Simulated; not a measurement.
## A point defect in BN

These are results of an electronic-structure code, DFT PBE+D3(BJ), scalar-relativistic, plane waves, PAW, not measurements. Settings: 420 eV cutoff, 2×2×2 k-mesh, shifted by half a step, Gaussian smearing of 0.01 eV, collinear spin in charge 0 alone.

Host crystal, relaxed:

```
B N
1.0
     1.25306    0.72345    3.29488
    -1.25306    0.72345    3.29488
     0.00000   -1.44691    3.29488
B N
1 1
Direct
  0.99970 0.99970 0.99970
  0.33274 0.33274 0.33274
```

Supercell of 48 atoms, rows in host cell vectors: -3 2 2; -3 3 -1; -3 -1 3. Atoms relax at the host's cell, keeping the symmetry that the supercell leaves at the site. The cell is small, so energies carry finite-size errors of tenths of an eV. The host's Kohn–Sham gap is 4.16 eV. Atoms are taken from and returned to the elements' standard states. Charged cells are corrected for image charges with the computed static dielectric tensor (mean 5.4) and aligned with the host's potential at far atoms (alignment terms reach 0.12 eV). No band-filling term is added, and the Fermi level counts from the host's valence band top.

Starting moments were lost in some runs.

The defect is an interstitial at (0.438, 0.500, 0.625) of the host cell.

```json
{"charge": "+1", "E_f at the valence band top (eV)": "-1.79", "over the neutral state (eV)": "-3.75", "moment (μB)": "0.00", "largest move (Å)": "0.24", "atoms near the site": "1 N at 1.96 Å, 2 N at 2.14 Å, 1 N at 2.15 Å, 1 B at 2.22 Å, 2 B at 2.23 Å, 3 B at 2.45 Å"}
{"charge": "0", "E_f at the valence band top (eV)": "1.95", "over the neutral state (eV)": "0.00", "moment (μB)": "1.00", "largest move (Å)": "0.27", "atoms near the site": "1 N at 1.96 Å, 3 N at 2.17 Å, 3 B at 2.23 Å, 1 B at 2.42 Å, 2 B at 2.44 Å"}
```

Among the charges computed the stable one is +1 at the valence band top, changing to 0 at 3.75 eV. In charge 0 the cell has partly filled bands: a level of the defect may be part filled, the carrier may sit in the host's bands, or levels may cross between the k points, so transitions that involve it are doubtful. Other sites of the defect weren't tried.

(1) Which element is it? Judge by the nearest distance in charge 0 and covalent radii.
A. Ti
B. Mg
C. Li
D. Rb
E. Bi

Answers

(1) C. The nearest neighbour is N at 1.96 Å, and the summed covalent radii with N are 2.19 Å for Bi, 1.99 Å for Li, 2.12 Å for Mg, 2.91 Å for Rb, 2.31 Å for Ti, so Li fits best. Bonds can miss such sums by a tenth of an ångström or more.

Wall times, where recorded: PBE+D3(BJ) single point (48 atoms), 15 s; PBE+D3(BJ) relaxation (2 runs, 49 atoms), 56 s to 3.6 min each. They ran on 4 threads of Arm Neoverse V1. Launch command: `dft run input.yaml --threads 4 --pin off --max-ram 6144MiB --backend cpu --events-out ev --progress --plain --runs-dir out`. Each time covers all that its run computed. The machines were shared, and the program was a development build.
